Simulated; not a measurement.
## Hf3N4 at several levels of theory

Method: DFT PBE, scalar-relativistic, plane waves. The atoms stay where they are, in a cell that isn't relaxed at these levels; pressure is positive in compression. Spin–orbit coupling is left out, which matters for the gaps of heavy elements.

```cif
data_structure
_symmetry_space_group_name_H-M 'P 1'
_symmetry_Int_Tables_number 1
_cell_length_a 8.6388
_cell_length_b 8.6388
_cell_length_c 8.6388
_cell_angle_alpha 22.760
_cell_angle_beta 22.760
_cell_angle_gamma 22.760
_cell_volume 84.67
loop_
_atom_site_label
_atom_site_type_symbol
_atom_site_fract_x
_atom_site_fract_y
_atom_site_fract_z
_atom_site_occupancy
Hf1 Hf 0.22199 0.22199 0.22199 1
Hf2 Hf 0.77801 0.77801 0.77801 1
Hf3 Hf 0.00000 0.00000 0.00000 1
N1 N 0.62189 0.62189 0.62189 1
N2 N 0.86774 0.86774 0.86774 1
N3 N 0.13226 0.13226 0.13226 1
N4 N 0.37811 0.37811 0.37811 1
```

```json
{"Γ-centred k-mesh": "12×12×12", "occupation rule": "Gaussian smearing, 0.02 eV", "spin treatment": "unpolarised"}
```

```json
{"set of potentials": "PAW (default set)", "cutoff (eV)": "420", "gap on mesh (eV)": "1.10", "P (GPa)": "1.6", "largest force (eV/Å)": "0.069"}
{"set of potentials": "PAW (harder set)", "cutoff (eV)": "870", "gap on mesh (eV)": "1.10", "P (GPa)": "1.7", "largest force (eV/Å)": "0.073"}
```

(1) What do the runs give for norm-conserving potentials?

## Answers

(1) They give:

```tsv
set of potentials	cutoff (eV)	gap on mesh (eV)	P (GPa)	largest force (eV/Å)
norm-conserving potentials	1240	1.10	1.9	0.091
```

Timing: 3 timed runs behind this (PBE single point; inputs of 7 atoms) took 2 to 3.7 min of wall time each, on 2 threads of AMD EPYC (Zen 3) or Intel Xeon at 2.5 GHz (Skylake/Cascade Lake). Launch command: `dft run input.yaml --threads 2 --pin off --max-ram 5120MiB --backend cpu --events-out ev --progress --plain --runs-dir out`. The hosts were shared, so the times are rough. The program was a development build.
